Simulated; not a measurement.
EuCd2Sb2:

```xyz
5
Lattice="4.7439 0.0000 0.0000 -2.3720 4.1084 0.0000 0.0000 0.0000 7.7045" Properties=species:S:1:pos:R:3 pbc="T T T"
Eu    0.0000    0.0000    0.0000
Sb    0.0000    2.7389    1.8921
Sb    2.3720    1.3695    5.8124
Cd    0.0000    2.7389    4.8900
Cd    2.3720    1.3695    2.8145
```

The cell is a database's computed one.

```yaml
Program: an electronic-structure code
Task: relaxation of cell and atoms
Functional: PBE
Dispersion: D3(BJ)
Potentials_or_basis: built-in PAW
Cutoff: "420 eV (not typed: the program's choice for these potentials)"
k_mesh: 7 × 7 × 4
Occupations: fermi-dirac, width 0.05 eV
Spin: collinear spin, ferromagnetic start
Starting_moments: "[7.0, 0.0, 0.0, 0.0, 0.0] μB"
```

At the start: volume 30.03 Å³/atom.

Problem. Where does the relaxation end?

Solution. It ends after 5 steps and the volume is 28.74 Å³/atom (-4.3 %); space group P-3m1 (No. 164, to 0.05 Å); moment 6.97 μB per cell.

The path:
```csv
step,energy change (eV),largest force (eV/Å),volume (Å³)
1,0.0000,0.1196,150.16
2,-0.0459,0.0485,142.98
3,-0.0478,0.0220,143.58
4,-0.0479,0.0086,143.69
5,-0.0456,0.0084,143.69
```

Final structure:
```cif
data_structure
_symmetry_space_group_name_H-M 'P 1'
_symmetry_Int_Tables_number 1
_cell_length_a 4.7163
_cell_length_b 4.7163
_cell_length_c 7.4591
_cell_angle_alpha 90.000
_cell_angle_beta 90.000
_cell_angle_gamma 120.000
_cell_volume 143.69
loop_
_atom_site_label
_atom_site_type_symbol
_atom_site_fract_x
_atom_site_fract_y
_atom_site_fract_z
_atom_site_occupancy
Eu1 Eu 0.00000 0.00000 0.00000 1
Sb1 Sb 0.33333 0.66667 0.23859 1
Sb2 Sb 0.66667 0.33333 0.76141 1
Cd1 Cd 0.33333 0.66667 0.63594 1
Cd2 Cd 0.66667 0.33333 0.36406 1
```

Caveat: the plane-wave basis is chosen anew once the cell has moved, so the energies of steps on either side of that aren't comparable; a cell with one magnetic atom can't hold antiferromagnetic order, which such compounds often take; without U or exact exchange the f levels are misplaced, which can close gaps and shift moments and volumes.

Time and hardware: the PBE+D3(BJ) cell relaxation behind this (5 atoms in its input) needed 25 s (wall time) on 2 threads of AMD EPYC 9R45 (Zen 5), with a peak memory of 0.77 GiB. Command: `dft run input.yaml --threads 2 --pin off --max-ram 5632MiB --backend cpu --events-out ev --progress --plain --runs-dir out`. The host was shared with other jobs. The program was a development build.
